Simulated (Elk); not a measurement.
**InP: Compton profile with OLYP**

The system is InP.

```
In P
1.0
    -0.02663    2.96596    2.91570
     2.92857    0.02654    2.86252
     2.96095    2.94517   -0.00584
In P
1 1
Direct
  0.00000 0.00000 0.00000
  0.75000 0.75000 0.75000
```

The cell isn't the ideal one: cell strained at random at fixed volume.

* Program: Elk 11.2.3 (patched build)
* Task: Compton profile
* Functional: OLYP
* Potentials or basis: APW+lo default
* k mesh: 5 × 5 × 5
* Occupations: fermi-dirac, width 0.05 eV
* Spin: no spin polarisation
* tasks: [0, 170, 171]
* Muffin-tin radii: In 2.45, P 2.07 bohr
* nempty: 8
* epspot: 1e-06
* epsengy: 1e-05
* maxscl: 120
* mixsdb: 8
* hkmax: 6

```yaml
Band_gap_on_the_k_mesh: 0.92 eV, direct
```

Levels at points of the mesh, in eV from the valence-band top:
```
           k point  band 8  band 9  band 10  band 11  band 12  band 13  band 14  band 15  band 16
(0.00, 0.00, 0.00)  -14.41  -11.50    -0.13    -0.10     0.00     0.92     3.99     4.16     4.34
```

Wall time 5.5 min on 2 threads of Arm Neoverse N1, with other jobs on the host, peak memory 0.12 GiB.

Caveat: the basis is light, so values aren't converged; spin-orbit coupling is left out, which moves the levels of the heavy elements; some core charge leaks from the spheres.
